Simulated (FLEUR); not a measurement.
# TiSe (P6_3/mmc) in FLEUR: notebook

Runs on TiSe. Level: PBEsol+U. Tasks: single point.

Everything below comes from runs of FLEUR MaX-R8.1 (later development tree). Logs are shortened: lines on timing, memory, paths and dates and some standing lists are left out, and cuts for length are marked.

## 1. The structure

The structure is hexagonal, space group P6_3/mmc (No. 194). The conventional cell has a = 3.559 Å, b = 3.559 Å, c = 6.220 Å, α = 90.00°, β = 90.00°, γ = 120.00°. Around Se (site symmetry -6m2) lie 6 Ti at 2.58 Å. Around Ti (site symmetry -3m) lie 6 Se at 2.58 Å.

## 2. Single point, PBEsol+U

Input file inp.xml:

```xml
<?xml version="1.0" encoding="UTF-8" standalone="no"?>
<fleurInput fleurInputVersion="0.39">
   <comment>
      TiSe                                                                                                
   </comment>
   <calculationSetup>
      <cutoffs Kmax="4.39" Gmax="13.6" GmaxXC="13.6" numbands="0"/>
      <scfLoop itmax="100" minDistance="0.0002" maxIterBroyd="50" imix="Anderson" alpha="0.05" precondParam="0.0" spinf="2.0" sdNocoIR="T"/>
      <coreElectrons ctail="T" frcor="F" kcrel="0" coretail_lmax="0"/>
      <xcFunctional name="PBEs" relativisticCorrections="F"/>
      <magnetism jspins="1"/>
      <soc l_soc="F" theta="0.0" phi="0.0" spav="F"/>
      <expertModes spex="0" secvar="F"/>
      <geometryOptimization l_f="F" forcealpha="1.0" forcemix="BFGS" epsdisp="0.00001" epsforce="0.00001"/>
      <ldaU l_linMix="F" mixParam="0.05" spinf="1.0"/>
   </calculationSetup>
   <cell>
      <bzIntegration valenceElectrons="56.0" mode="hist" fermiSmearingEnergy="0.00183747">
         <kPointListSelection listName="default-1"/>
         <!-- k-points included here -->
         <xi:include xmlns:xi="http://www.w3.org/2001/XInclude" href="kpts.xml"> </xi:include>
      </bzIntegration>
      <!-- symmetry operations included here -->
      <xi:include xmlns:xi="http://www.w3.org/2001/XInclude" href="sym.xml"> </xi:include>
      <bulkLattice scale="1.0">
         <bravaisMatrix>
            <row-1>    6.7255352774514003     0.0000000000000000     0.0000000000000000</row-1>
            <row-2>   -3.3627676387257002     5.8244844043802626     0.0000000000000000</row-2>
            <row-3>    0.0000000000000000     0.0000000000000000    11.7540964950119982</row-3>
         </bravaisMatrix>
      </bulkLattice>
   </cell>
   <atomSpecies>
      <species name="Selenium (Se)" element="Se" atomicNumber="34">
         <mtSphere radius="2.23" gridPoints="747" logIncrement="0.017"/>
         <atomicCutoffs lmax="9" lnonsphr="9"/>
         <electronConfig flipSpins="F">
            <coreConfig>(1s1/2) (2s1/2) (2p1/2) (2p3/2) (3s1/2) (3p1/2) (3p3/2)</coreConfig>
            <valenceConfig>(3d3/2) (3d5/2) (4s1/2) (4p1/2) (4p3/2)</valenceConfig>
            <stateOccupation state="(4p1/2)" spinUp="0.666667" spinDown="0.666667"/>
            <stateOccupation state="(4p3/2)" spinUp="1.333333" spinDown="1.333333"/>
         </electronConfig>
         <energyParameters s="4" p="4" d="4" f="4"/>
         <lo type="SCLO" l="2" n="3" eDeriv="0"/>
         <lo type="SCLO" l="0" n="4" eDeriv="2"/>
         <lo type="SCLO" l="1" n="4" eDeriv="2"/>
         <lo type="SCLO" l="3" n="4" eDeriv="2"/>
      </species>
      <species name="Titanium (Ti)" element="Ti" atomicNumber="22">
         <mtSphere radius="2.23" gridPoints="747" logIncrement="0.016"/>
         <atomicCutoffs lmax="9" lnonsphr="9"/>
         <electronConfig flipSpins="F">
            <coreConfig>(1s1/2) (2s1/2) (2p1/2) (2p3/2)</coreConfig>
            <valenceConfig>(3s1/2) (3p1/2) (3p3/2) (4s1/2) (3d3/2) (3d5/2)</valenceConfig>
            <stateOccupation state="(3d3/2)" spinUp="0.400000" spinDown="0.400000"/>
            <stateOccupation state="(3d5/2)" spinUp="0.600000" spinDown="0.600000"/>
         </electronConfig>
         <energyParameters s="4" p="4" d="3" f="4"/>
         <ldaU l="2" U="4" J="0.0" l_amf="F"/>
         <lo type="SCLO" l="0" n="3" eDeriv="0"/>
         <lo type="SCLO" l="1" n="3" eDeriv="0"/>
         <lo type="SCLO" l="1" n="3" eDeriv="1"/>
         <lo type="SCLO" l="3" n="4" eDeriv="2"/>
      </species>
   </atomSpecies>
   <atomGroups>
      <atomGroup species="Selenium (Se)">
         <relPos label="                   1">-1.000/3.000 1.000/3.000 -1.000/4.000</relPos>
         <relPos label="                   2">1.000/3.000 -1.000/3.000 1.000/4.000</relPos>
         <force calculate="T" relaxXYZ="TTT"/>
      </atomGroup>
      <atomGroup species="Titanium (Ti)">
         <relPos label="                   3">.0000000000 .0000000000 1.000/2.000</relPos>
         <relPos label="                   4">.0000000000 .0000000000 .0000000000</relPos>
         <force calculate="T" relaxXYZ="TTT"/>
      </atomGroup>
   </atomGroups>
   <output dos="F" band="F" slice="F">
      <checks vchk="F" cdinf="F"/>
      <bandDOS minEnergy="-.5*Htr" maxEnergy="0.5*Htr" sigma="0.015" storeEVData="T"/>
      <vacuumDOS vacdos="F" integ="F" star="F" nstars="0" locx1="0.0" locy1="0.0" locx2="0.0" locy2="0.0" nstm="0" tworkf="0.0"/>
      <unfoldingBand unfoldBand="F" supercellX="1" supercellY="1" supercellZ="1"/>
      <plotting iplot="0" polar="F">
         <plot TwoD="T" vec1="  1.0  0.0  0.0" vec2="  0.0  1.0  0.0" vec3="  0.0  0.0  1.0" zero="  0.0  0.0  0.0" file="plot"/>
      </plotting>
      <chargeDensitySlicing numkpt="0" minEigenval="0.0" maxEigenval="0.0" nnne="0" pallst="F"/>
      <specialOutput eonly="F"/>
      <moessbauerParams electricFieldGradient="T" isomerShift="T" coreHyperfine="T" valenceHyperfine="T"/>
      <magneticCircularDichroism mcd="F" energyLo="-10.0" energyUp="0.0"/>
   </output>
  <!-- We include the file relax.xml here to enable relaxations (see documentation) -->
  <xi:include xmlns:xi="http://www.w3.org/2001/XInclude" href="relax.xml"> <xi:fallback/> </xi:include>
</fleurInput>
```

Input file crystal.txt:

```
TiSe
&input cartesian=F /
3.5590000000  0.0000000000  0.0000000000
-1.7795000000  3.0821844121  0.0000000000
0.0000000000  0.0000000000  6.2200000000
1.8897261246
1.0 1.0 1.0

4
34 0.6666666666  0.3333333332  0.7500000000
34 0.3333333332  0.6666666666  0.2500000000
22 -0.0000000001  -0.0000000001  0.5000000000
22 -0.0000000001  -0.0000000001  0.0000000000

&kpt div1=7 div2=7 div3=4 gamma=T /
```

Potentials or basis: all-electron, FLAPW.

Started as:

```sh
$ inpgen -f crystal.txt -profile fastHighL
$ # inp.xml edited to the form shown
$ fleur_MPI
```

The program printed:

```text
Welcome to FLEUR        (www.flapw.de)
      MaX-Release 8.1          (www.max-centre.eu)

 ========== k-point set info ==========
 Selected k-point list: default-1
 k-point list type: mesh
 7 x 7 x 4
 Number of k points: 24

 ------------Calculation Setup---------------------------
 Number of MPI-tasks      :            1
 Number of PE/node        :            1
 Number of OMP-threads    :            1
 Most efficient MPI parallelization for:
           1           2           3           4           6           8          12          24
 Additional eigenvalue parallelization possible
 Number of basis functions:          782
 Approximate size of matrices (H+S) per k-point:         0.009 GB
 --------------------------------------------------------
 no density matrix found ... skipping LDA+U
 Reset of history
 Iteration:     1   Distance:       5.27776328 me/bohr^3
 Iteration:     2   Distance:       6.90189189 me/bohr^3
 Iteration:     3   Distance:       6.15061660 me/bohr^3
 Iteration:     4   Distance:       3.23697884 me/bohr^3
 Iteration:     5   Distance:       2.36839021 me/bohr^3
 Iteration:     6   Distance:       1.68068372 me/bohr^3
 Iteration:     7   Distance:       1.02431752 me/bohr^3
 Iteration:     8   Distance:       0.51641979 me/bohr^3
 Iteration:     9   Distance:       0.23751531 me/bohr^3
 Iteration:    10   Distance:       0.23157553 me/bohr^3
 Iteration:    11   Distance:       0.03579887 me/bohr^3
 Iteration:    12   Distance:       0.03197440 me/bohr^3
 Iteration:    13   Distance:       0.00536841 me/bohr^3
 Iteration:    14   Distance:       0.00297563 me/bohr^3
 Iteration:    15   Distance:       0.00397151 me/bohr^3
 Iteration:    16   Distance:       0.00044192 me/bohr^3
 Iteration:    17   Distance:       0.00031185 me/bohr^3
 Iteration:    18   Distance:       0.00017330 me/bohr^3

 ********************************************************************
 Run finished successfully
 Stop message:
   all done
 ********************************************************************
```

It took 1.9 min on 1 thread of Arm Neoverse V1, shared host; peak memory 0.08 GiB.

What came out:

```yaml
Free_energy: -178584.7681 eV
Band_gap_on_the_k_mesh: none (metal or under the smearing width)
Valence_electrons_inside_the_program's_atomic_spheres: Se 14.18; Ti 9.99 (radii Se 2.23, Ti 2.23 bohr)
```

Eigenvalues of the final occupation matrices:
| site | spin | trace | eigenvalues |
| --- | --- | --- | --- |
| atom type 2 | 1 | 1.79 | 0.28 0.28 0.40 0.42 0.42 |

Core levels (eV from the Fermi level):
| atom | levels |
| --- | --- |
| 1 Se | 1s1/2 -12487.0, 2s1/2 -1601.0, 2p1/2 -1436.2, 2p3/2 -1394.5, 3s1/2 -208.9, 3p1/2 -152.5, 3p3/2 -146.7 |
| 2 Se | 1s1/2 -12487.0, 2s1/2 -1601.0, 2p1/2 -1436.2, 2p3/2 -1394.5, 3s1/2 -208.9, 3p1/2 -152.5, 3p3/2 -146.7 |
| 3 Ti | 1s1/2 -4858.1, 2s1/2 -532.2, 2p1/2 -443.8, 2p3/2 -438.0 |
| 4 Ti | 1s1/2 -4858.1, 2s1/2 -532.2, 2p1/2 -443.8, 2p3/2 -438.0 |

Caveat: U without spin polarisation on a metal has little footing.

## 3. Single point, PBEsol+U

inp.xml, as its differences from that of step 2:

```diff
@@ -58,3 +58,3 @@
          <energyParameters s="4" p="4" d="3" f="4"/>
-         <ldaU l="2" U="4" J="0.0" l_amf="F"/>
+         <ldaU l="2" U="5" J="0.0" l_amf="F"/>
          <lo type="SCLO" l="0" n="3" eDeriv="0"/>
```

crystal.txt is that of step 2.

Potentials or basis: all-electron, FLAPW.

Started as:

```sh
$ inpgen -f crystal.txt -profile fastHighL
$ # inp.xml edited to the form shown
$ fleur_MPI
```

Wall time 2.1 min (1 thread of Arm Neoverse V1, shared host); peak memory 0.08 GiB.

It converged, with:

| Quantity | Value |
| --- | --- |
| Free energy | -178583.3194 eV |
| Band gap on the k mesh | none (metal or under the smearing width) |
| Valence electrons inside the program's atomic spheres | Se 14.19; Ti 9.97 (radii Se 2.23, Ti 2.23 bohr) |

Levels at points of the mesh, in eV from the Fermi level:
```tsv
k point	band 24	band 25	band 26	band 27	band 28	band 29	band 30	band 31	band 32	band 33
(0.00, 0.00, 0.00)	-2.65	-1.97	-1.97	-1.92	-0.48	-0.48	-0.22	-0.22	1.30	1.30
(0.00, 0.00, 0.50)	-3.50	-3.50	-3.50	0.07	0.07	0.08	0.08	0.08	0.08	2.50
```

Eigenvalues of the final occupation matrices:
| site | spin | trace | eigenvalues |
| --- | --- | --- | --- |
| atom type 2 | 1 | 1.77 | 0.26 0.26 0.39 0.43 0.43 |

Core levels (eV from the Fermi level):
```csv
atom,levels
1 Se,"1s1/2 -12487.0, 2s1/2 -1601.1, 2p1/2 -1436.2, 2p3/2 -1394.5, 3s1/2 -208.9, 3p1/2 -152.6, 3p3/2 -146.7"
2 Se,"1s1/2 -12487.0, 2s1/2 -1601.1, 2p1/2 -1436.2, 2p3/2 -1394.5, 3s1/2 -208.9, 3p1/2 -152.6, 3p3/2 -146.7"
3 Ti,"1s1/2 -4858.4, 2s1/2 -532.6, 2p1/2 -444.1, 2p3/2 -438.3"
4 Ti,"1s1/2 -4858.4, 2s1/2 -532.6, 2p1/2 -444.1, 2p3/2 -438.3"
```

Caveat: U without spin polarisation on a metal has little footing.

## 4. Single point, PBEsol+U

inp.xml, as its differences from that of step 3:

```diff
@@ -58,3 +58,3 @@
          <energyParameters s="4" p="4" d="3" f="4"/>
-         <ldaU l="2" U="5" J="0.0" l_amf="F"/>
+         <ldaU l="2" U="6" J="0.0" l_amf="F"/>
          <lo type="SCLO" l="0" n="3" eDeriv="0"/>
```

crystal.txt is that of step 3.

Started as:

```sh
$ inpgen -f crystal.txt -profile fastHighL
$ # inp.xml edited to the form shown
$ fleur_MPI
```

Run time: 2.2 min. Hardware: 1 thread of Arm Neoverse V1, shared host; peak memory 0.08 GiB.

It converged, with:

- Free energy: -178581.8916 eV
- Band gap on the k mesh: none (metal or under the smearing width)
- Valence electrons inside the program's atomic spheres: Se 14.20; Ti 9.94 (radii Se 2.23, Ti 2.23 bohr)

Levels at points of the mesh, in eV from the Fermi level:
```
           k point  band 24  band 25  band 26  band 27  band 28  band 29  band 30  band 31  band 32  band 33
(0.00, 0.00, 0.00)    -2.71    -2.03    -2.03    -1.92    -0.50    -0.50    -0.17    -0.17     1.32     1.32
(0.00, 0.00, 0.50)    -3.52    -3.52    -3.52     0.06     0.06     0.06     0.06     0.07     0.07     2.55
```

Eigenvalues of the final occupation matrices:
| site | spin | trace | eigenvalues |
| --- | --- | --- | --- |
| atom type 2 | 1 | 1.74 | 0.25 0.25 0.38 0.43 0.43 |

Core levels (eV from the Fermi level):
```tsv
atom	levels
1 Se	1s1/2 -12487.0, 2s1/2 -1601.1, 2p1/2 -1436.3, 2p3/2 -1394.5, 3s1/2 -208.9, 3p1/2 -152.6, 3p3/2 -146.7
2 Se	1s1/2 -12487.0, 2s1/2 -1601.1, 2p1/2 -1436.3, 2p3/2 -1394.5, 3s1/2 -208.9, 3p1/2 -152.6, 3p3/2 -146.7
3 Ti	1s1/2 -4858.7, 2s1/2 -532.9, 2p1/2 -444.4, 2p3/2 -438.7
4 Ti	1s1/2 -4858.7, 2s1/2 -532.9, 2p1/2 -444.4, 2p3/2 -438.7
```

Caveat: U without spin polarisation on a metal has little footing.

## 5. The runs side by side

| U | gap on the mesh (eV) |
| --- | --- |
| Ti d U = 4 eV | none |
| Ti d U = 5 eV | none |
| Ti d U = 6 eV | none |

Alike in all rows: task single point; level PBEsol+U; potentials or basis all-electron, FLAPW; no spin polarisation; cell as given; k mesh 7 × 7 × 4; smearing fermi-dirac 0.05 eV; kmax 4.39 1/bohr.

Every run on the cell as given and a fine mesh finds a metal.

Caveats: U without spin polarisation on a metal has little footing.

Compare energies only between runs with the same functional and basis.
